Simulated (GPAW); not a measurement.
Au in GPAW: the effect of dispersion

The system is Au.

```xyz
1
Lattice="0.0000 2.0350 2.0350 2.0350 0.0000 2.0350 2.0350 2.0350 0.0000" Properties=species:S:1:pos:R:3 pbc="T T T"
Au    0.0000    0.0000    0.0000
```

Alike in all runs:

| Item | Value |
| --- | --- |
| Program | GPAW 26.7.0 |
| Task | relaxation of cell and atoms |
| Functional | PBEsol |
| Potentials or basis | PAW data sets generated in the run's folder for this functional |
| Cutoff | 600 eV |
| Basis | pw |
| k mesh | 11 × 11 × 11 |
| Occupations | fermi-dirac, width 0.05 eV |
| Spin | no spin polarisation |

Each run relaxes the cell or the atoms first.

```csv
dispersion,relaxed volume (Å³/atom)
none,?
D3,16.81
D3(BJ),16.72
D3(BJ)-ATM,16.85
D4,16.94
```

Question: What does the run with dispersion none give?

Answer: Relaxed volume 17.28 Å³/atom.

Caveats: with this Au data set, volumes or pressures lay over 1.5 % or 2 GPa off other programs in two to four cells of ten; the real-space grid changes only in steps as the cell moves; pairwise dispersion overbinds metals, which lowers pressure and volume (some runs); the relaxation stopped at its first step, so nothing moved (some runs).

Cost: 5 timed runs behind this took 12 to 26 s of wall time each (median 20 s), on one thread of Intel Xeon Platinum 8488C (Sapphire Rapids). Of these: PBEsol+D3 cell relaxation, 18 s; PBEsol+D4 cell relaxation, 20 s; PBEsol+D3(BJ) cell relaxation, 25 s; PBEsol cell relaxation, 26 s. Each time covers all that its run computed. The hosts were shared with other jobs.
